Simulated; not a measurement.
# CuO (P1) in the unnamed code: notebook

The runs below take CuO through single point, equation of state, band structure, with PBE, r2SCAN+U.

All numbers are computed with the unnamed code; they aren't measurements. Logs are shortened: lines on timing, memory, paths and dates and some standing lists are left out, and cuts for length are marked.

**1. The structure**

The typed cell holds 2 atoms: a = 2.993 Å, b = 2.993 Å, c = 2.993 Å, α = 60.00°, β = 60.00°, γ = 60.00°.

The cell comes from a database or a generator and needn't be the stable form of this composition.

**2. Single point, PBE, 8.91 Å³/atom (volume scaled by 0.94)**

The input, input.yaml:

```yaml
crystal:
  lattice:
    - [0.0, 2.0733527743, 2.0733527743]
    - [2.0733527743, 0.0, 2.0733527743]
    - [2.0733527743, 2.0733527743, 0.0]
  atoms:
    - { symbol: Cu, position: [0.02949772, 0.02810087, 0.90802599] }
    - { symbol: O, position: [0.47050228, 0.47189913, 0.59197401] }
hamiltonian:
  xc: pbe
  pseudopotentials: { kind: paw, source: jth }
kpoints:
  mp_grid: { grid: [11, 11, 11] }
scf:
  occupations: { method: fermi_dirac, width: 0.05 }
output:
  forces: true
  stress: true
  eigenvalues: true
  write_density: true
  write_potential: true
  elf: true
  volumetric_format: npy
```

Potentials or basis: JTH PAW.

Command:

```
dft run input.yaml --threads 2 --pin off --max-ram 5632MiB --backend cpu --events-out ev --progress --plain --runs-dir out
```

The program printed:

```text
Warning: the checks of this Cu dataset prove no rule for summing its radial tables, as where they were carried onto another mesh than they were made on, and Gregory's rule is taken, under which a leading mesh point left out moves its sums only by what lay on the interval it spanned. That does not make them correct, and they differ from Quantum ESPRESSO's on this file; a re-export a fraction of a mesh step off can move them. hamiltonian.pseudopotentials.radial_quadrature: simpson_from_first_knot sums it by `pw.x`'s rule; on a PAW file no value gives `pw.x`'s numbers. What more to know: hamiltonian.pseudopotentials.radial_quadrature, in the input reference
Warning: the checks of this O dataset prove no rule for summing its radial tables, as where they were carried onto another mesh than they were made on, and Gregory's rule is taken, under which a leading mesh point left out moves its sums only by what lay on the interval it spanned. That does not make them correct, and they differ from Quantum ESPRESSO's on this file; a re-export a fraction of a mesh step off can move them. hamiltonian.pseudopotentials.radial_quadrature: simpson_from_first_knot sums it by `pw.x`'s rule; on a PAW file no value gives `pw.x`'s numbers. What more to know: hamiltonian.pseudopotentials.radial_quadrature, in the input reference
Warning: RAYON_NUM_THREADS=2 ignored (pool sized by the plan → 2); use --threads N
Engine: dft, aarch64-unknown-linux-gnu
Pseudopotentials: kind: paw
Pseudopotential: Cu, paw, valence charge 19, recommended cutoff 1350 eV (normal), Cu.paw
Pseudopotential: O, paw, valence charge 6, recommended cutoff 1380 eV (normal), O.paw
Functional definition: PBE
  parameter kappa = 0.804
  parameter beta = 0.06672455060314922
  exchange = pbe_x(kappa = kappa, mu = beta*pi^2/3)
  correlation = pbe_c(beta = beta)
Crystal: 2 atoms, lattice volume = 17.826 Å³
Basis set: ecut = 1380 eV, 2085 PW (Γ), exchange–correlation on 72×72×72 points (8 copies of the dense FFT grid, shifted against one another)
Bands: 17, of which v1, the nominal top of the filled ones, is band 13 counted from 1 (12 counted from 0)
Symmetry: 1 space group operations
Space group: P1 (ITA 1), of the structure as read, at distance tolerance 2.6e-5 Å
k-points: 666 of 1331 (time reversal used)
Non-local potential: Cu, projectors of the file, l = 0: 2, l = 1: 2, l = 2: 2
Non-local potential: O, projectors of the file, l = 0: 2, l = 1: 2
PAW form: soft (Blöchl's): semilocal exchange-correlation on the pseudo side does not see the compensation charge
PAW one-centre angular grid: Cu, 590 points (default); XC on 64 Gauss nodes
PAW one-centre angular grid: O, 110 points (default); XC on 64 Gauss nodes
Initial density: superposition of atomic densities (chi_scale 0.1, normalization cell, long waves kept (reshape's long-wave potential 0.00 eV rms))
Initial wavefunctions: pseudopotential atomic-orbital guess
Functional: x = pbe(κ = 0.804, μ = 0.2195149727645171), c = pbe(β = 0.06672455060314922)
SCF iter   1: F=—  HF=-7189.560757 eV  |F-HF|=—  |Δ(HF+E_count)|=         —  Δρ=4.00e-2  dr2=8.44e-2  ethr=3.10e-3  ⟨swp⟩=6.3  Hψ=63629  notcnv=0
preconditioner: auto → none  [metal: Δε(μ)=0.010 eV  Ē_g=15.591 eV  σ=0.050 eV  W_gap=0.05  n_scr=8 (ndim 8)  ℏωp=36.3 eV  f_vac=0.000  D(μ)=2.15/eV (n_scr^D=26)  sad-step TF]
SCF iter   2: F=—  HF=-7189.594752 eV  |F-HF|=—  |Δ(HF+E_count)|=   3.40e-2  Δρ=2.22e-2  dr2=3.51e-2  ethr=3.38e-4  ⟨swp⟩=2.0  Hψ=19418  notcnv=0
SCF iter   3: F=—  HF=-7189.608949 eV  |F-HF|=—  |Δ(HF+E_count)|=   1.42e-2  Δρ=2.78e-3  dr2=8.59e-4  ethr=1.40e-4  ⟨swp⟩=2.0  Hψ=14086  notcnv=0
SCF iter   4: F=—  HF=-7189.608920 eV  |F-HF|=—  |Δ(HF+E_count)|=   2.93e-5  Δρ=7.95e-4  dr2=6.71e-5  ethr=3.44e-6  ⟨swp⟩=2.3  Hψ=17534  notcnv=0
SCF iter   5: F=—  HF=-7189.608892 eV  |F-HF|=—  |Δ(HF+E_count)|=   2.84e-5  Δρ=2.01e-4  dr2=4.60e-6  ethr=2.68e-7  ⟨swp⟩=2.4  Hψ=19091  notcnv=0
SCF iter   6: F=—  HF=-7189.608891 eV  |F-HF|=—  |Δ(HF+E_count)|=   4.97e-7  Δρ=3.40e-5  dr2=1.36e-7  ethr=1.84e-8  ⟨swp⟩=2.0  Hψ=16492  notcnv=0
SCF iter   7: F=-7189.608891 eV  HF=-7189.608891 eV  |F-HF|=1.00e-11  |Δ(HF+E_count)|=   7.08e-9  Δρ=4.12e-6  dr2=1.56e-9  ethr=4.00e-10  ⟨swp⟩=10.0  Hψ=84150  notcnv=0
SCF 1 converged in 7 iterations: F = -7189.608891 eV  dr2 = 1.56e-9
SCF converged after 7 iterations
Free energy (F): -7189.608891 eV
Harris-Foulkes:  -7189.608891 eV  (|F-HF|=1.00e-11)
Internal energy: -7189.590334 eV  (E = F + TS)
E sigma→0 (E₀):  -7189.599612 eV
Entropy (-TS):   -0.018558 eV (-9.279 meV/atom)
Fermi energy:    16.497016 eV
--- Per-component energies (eV) ---
  E_band       = -319.730239
  E_kinetic    = 505.728689
  E_local      = -3077.175350  (includes V_loc(G=0)·N_el)
  E_nonlocal   = -1103.041922
  E_hartree    = 1303.208968
  E_xc         = -154.951777
  E_vxc        = -200.796151  (∫ρ·V_xc dr)
  E_paw        = -1105.622098  (= ΣΔE_a)
  E_vpaw       = 949.138415  (= ΣTr[D̂ρ^β])
  E_aug_tail   = 0.000036  (compensation charges beyond the density's cutoff)
  E_ewald      = -3557.736881
  E_smearing   = -0.018558  (= −TS)
  E_closure    = -0.000000  (closes the sum)
  Σ components = -7189.608891   (vs F -7189.608891, Δ=0.00e0)
--- Forces (eV/Å), atoms counted from 1 ---
  atom   1  Cu     0.95119379     0.87666645    -0.64938646
  atom   2  O     -0.95119910    -0.87667190     0.64939217
  max |Σ_I F_I| component: 5.71e-6 eV/Å
--- Stress (GPa, compression-positive) ---
       37.476998      -6.898653       5.859947
       -6.898655      36.342668       5.580947
        5.859956       5.580953      32.727435
  P = ⅓ Tr σ = 35.5157 GPa (355.157 kbar)
--- Band table (eV; the first three rows and the last of 666) ---
  k-point 0: bands = ["-95.9554", "-53.3960", "-53.3742", "-53.2348", "-3.8477", "11.5242", "11.5801", "12.2496", "13.7770", "13.8156", "15.8942", "16.2259", "16.2630", "18.1930", "33.6734", "35.0207", "35.1338"]
  k-point 1: bands = ["-95.9553", "-53.3962", "-53.3745", "-53.2364", "-3.7558", "11.4129", "11.4690", "11.9567", "13.8222", "13.8556", "15.5166", "16.3588", "16.3947", "18.8947", "32.0782", "34.7803", "34.8869"]
  k-point 2: bands = ["-95.9549", "-53.3969", "-53.3751", "-53.2408", "-3.4991", "11.1146", "11.1449", "11.2240", "13.9494", "13.9738", "15.1101", "16.6925", "16.7236", "20.1917", "29.8492", "33.8113", "33.8889"]
  k-point 665: bands = ["-95.9535", "-53.4128", "-53.3822", "-53.2399", "-2.4715", "8.4450", "10.8582", "11.8362", "14.1271", "14.2356", "14.8339", "16.0694", "16.7185", "23.5831", "25.9956", "30.2770", "32.7750"]
```

Run time: 69 s. Hardware: 2 threads of Arm Neoverse V1, shared host; peak memory 1.3 GiB.

Results:

```
Free energy            : -7189.6089 eV
Pressure               : 35.5 GPa
Largest force          : 1.447 eV/Å
Band gap on the k mesh : none (metal or under the smearing width)
```

Caveat: an odd number of electrons without spin polarisation forces a metal; a magnetic or distorted state may lie lower; the run has no spin polarisation; semilocal functionals often make such compounds metallic where correlation or magnetic order opens a gap, which also shifts bond lengths.

**3. Single point, PBE, 9.10 Å³/atom (volume scaled by 0.96)**

Edit input.yaml of step 2 so:

```diff
@@ -2,5 +2,5 @@
   lattice:
-    - [0.0, 2.0733527743, 2.0733527743]
-    - [2.0733527743, 0.0, 2.0733527743]
-    - [2.0733527743, 2.0733527743, 0.0]
+    - [0.0, 2.0879543312, 2.0879543312]
+    - [2.0879543312, 0.0, 2.0879543312]
+    - [2.0879543312, 2.0879543312, 0.0]
   atoms:
@@ -19,5 +19 @@
   eigenvalues: true
-  write_density: true
-  write_potential: true
-  elf: true
-  volumetric_format: npy
```

Potentials or basis: JTH PAW.

Command:

```
dft run input.yaml --threads 2 --pin off --max-ram 5632MiB --backend cpu --events-out ev --progress --plain --runs-dir out
```

It took 49 s on 2 threads of Arm Neoverse V1, shared host; peak memory 1.3 GiB.

Results (log left out):

```
Free energy            : -7189.6855 eV
Pressure               : 29.4 GPa
Largest force          : 1.268 eV/Å
Band gap on the k mesh : none (metal or under the smearing width)
```

Caveat: an odd number of electrons without spin polarisation forces a metal; a magnetic or distorted state may lie lower; the run has no spin polarisation; semilocal functionals often make such compounds metallic where correlation or magnetic order opens a gap, which also shifts bond lengths.

**4. Single point, PBE, 9.29 Å³/atom (volume scaled by 0.98)**

Edit input.yaml of step 3 so:

```diff
@@ -2,5 +2,5 @@
   lattice:
-    - [0.0, 2.0879543312, 2.0879543312]
-    - [2.0879543312, 0.0, 2.0879543312]
-    - [2.0879543312, 2.0879543312, 0.0]
+    - [0.0, 2.1023544713, 2.1023544713]
+    - [2.1023544713, 0.0, 2.1023544713]
+    - [2.1023544713, 2.1023544713, 0.0]
   atoms:
```

Command:

```
dft run input.yaml --threads 2 --pin off --max-ram 5632MiB --backend cpu --events-out ev --progress --plain --runs-dir out
```

It took 51 s on 2 threads of Arm Neoverse V1, shared host; peak memory 1.3 GiB.

It converged, with:

```yaml
Free_energy: -7189.7484 eV
Pressure: 23.8 GPa
Largest_force: 1.103 eV/Å
Band_gap_on_the_k_mesh: none (metal or under the smearing width)
```

Caveat: an odd number of electrons without spin polarisation forces a metal; a magnetic or distorted state may lie lower; the run has no spin polarisation; semilocal functionals often make such compounds metallic where correlation or magnetic order opens a gap, which also shifts bond lengths.

**5. Single point, PBE, 9.48 Å³/atom**

Edit input.yaml of step 4 so:

```diff
@@ -2,5 +2,5 @@
   lattice:
-    - [0.0, 2.1023544713, 2.1023544713]
-    - [2.1023544713, 0.0, 2.1023544713]
-    - [2.1023544713, 2.1023544713, 0.0]
+    - [0.0, 2.11656, 2.11656]
+    - [2.11656, 0.0, 2.11656]
+    - [2.11656, 2.11656, 0.0]
   atoms:
```

Command:

```
dft run input.yaml --threads 2 --pin off --max-ram 5632MiB --backend cpu --events-out ev --progress --plain --runs-dir out
```

Wall time 52 s (2 threads of Arm Neoverse V1, shared host); peak memory 1.3 GiB.

Results (log left out):

```yaml
Free_energy: -7189.7987 eV
Pressure: 18.8 GPa
Largest_force: 0.949 eV/Å
Band_gap_on_the_k_mesh: none (metal or under the smearing width)
```

Caveat: an odd number of electrons without spin polarisation forces a metal; a magnetic or distorted state may lie lower; the run has no spin polarisation; semilocal functionals often make such compounds metallic where correlation or magnetic order opens a gap, which also shifts bond lengths.

**6. Single point, PBE, 9.67 Å³/atom (volume scaled by 1.02)**

Edit input.yaml of step 5 so:

```diff
@@ -2,5 +2,5 @@
   lattice:
-    - [0.0, 2.11656, 2.11656]
-    - [2.11656, 0.0, 2.11656]
-    - [2.11656, 2.11656, 0.0]
+    - [0.0, 2.1305773621, 2.1305773621]
+    - [2.1305773621, 0.0, 2.1305773621]
+    - [2.1305773621, 2.1305773621, 0.0]
   atoms:
```

Potentials or basis: JTH PAW.

Command:

```
dft run input.yaml --threads 2 --pin off --max-ram 5632MiB --backend cpu --events-out ev --progress --plain --runs-dir out
```

Run time: 52 s. Hardware: 2 threads of Arm Neoverse V1, shared host; peak memory 1.4 GiB.

The run converged. Its results:

```
Free energy            : -7189.8379 eV
Pressure               : 14.3 GPa
Largest force          : 0.807 eV/Å
Band gap on the k mesh : none (metal or under the smearing width)
```

Caveat: an odd number of electrons without spin polarisation forces a metal; a magnetic or distorted state may lie lower; the run has no spin polarisation; semilocal functionals often make such compounds metallic where correlation or magnetic order opens a gap, which also shifts bond lengths.

**7. Single point, PBE, 9.86 Å³/atom (volume scaled by 1.04)**

Edit input.yaml of step 6 so:

```diff
@@ -2,5 +2,5 @@
   lattice:
-    - [0.0, 2.1305773621, 2.1305773621]
-    - [2.1305773621, 0.0, 2.1305773621]
-    - [2.1305773621, 2.1305773621, 0.0]
+    - [0.0, 2.1444126677, 2.1444126677]
+    - [2.1444126677, 0.0, 2.1444126677]
+    - [2.1444126677, 2.1444126677, 0.0]
   atoms:
```

Command:

```
dft run input.yaml --threads 2 --pin off --max-ram 5632MiB --backend cpu --events-out ev --progress --plain --runs-dir out
```

Run time: 53 s. Hardware: 2 threads of Arm Neoverse V1, shared host; peak memory 1.4 GiB.

Results (log left out):

* Free energy: -7189.8670 eV
* Pressure: 10.3 GPa
* Largest force: 0.675 eV/Å
* Band gap on the k mesh: none (metal or under the smearing width)

Caveat: an odd number of electrons without spin polarisation forces a metal; a magnetic or distorted state may lie lower; the run has no spin polarisation; semilocal functionals often make such compounds metallic where correlation or magnetic order opens a gap, which also shifts bond lengths.

**8. Single point, PBE, 10.05 Å³/atom (volume scaled by 1.06)**

Edit input.yaml of step 7 so:

```diff
@@ -2,5 +2,5 @@
   lattice:
-    - [0.0, 2.1444126677, 2.1444126677]
-    - [2.1444126677, 0.0, 2.1444126677]
-    - [2.1444126677, 2.1444126677, 0.0]
+    - [0.0, 2.1580717154, 2.1580717154]
+    - [2.1580717154, 0.0, 2.1580717154]
+    - [2.1580717154, 2.1580717154, 0.0]
   atoms:
```

Command:

```
dft run input.yaml --threads 2 --pin off --max-ram 5632MiB --backend cpu --events-out ev --progress --plain --runs-dir out
```

It took 53 s on 2 threads of Arm Neoverse V1, shared host; peak memory 1.4 GiB.

The run converged. Its results:

```
Free energy            : -7189.8870 eV
Pressure               : 6.7 GPa
Largest force          : 0.553 eV/Å
Band gap on the k mesh : none (metal or under the smearing width)
```

Caveat: an odd number of electrons without spin polarisation forces a metal; a magnetic or distorted state may lie lower; the run has no spin polarisation; semilocal functionals often make such compounds metallic where correlation or magnetic order opens a gap, which also shifts bond lengths.

**9. Equation of state, PBE**

Potentials or basis: JTH PAW.

This step only gathers the single runs of the series.

Results:

```
Equilibrium volume                        : 10.46 Å³/atom (rough: see the caveat)
Bulk modulus at fixed shape and positions : 153 GPa (rough)
```

Energy against volume, from the lowest point:
| volume (Å³/atom) | energy (meV/atom) |
| --- | --- |
| 8.913 | 139.03 |
| 9.103 | 100.70 |
| 9.292 | 69.30 |
| 9.482 | 44.11 |
| 9.671 | 24.53 |
| 9.861 | 9.99 |
| 10.051 | 0.00 |

Caveat: the minimum lies near or beyond the end of the volumes run; the cell was scaled at fixed shape and fractional positions, which overstates the stiffness of a crystal with free parameters, most of all of layers and chains; the run has no spin polarisation.

(Part 1 of 2 ends here.)
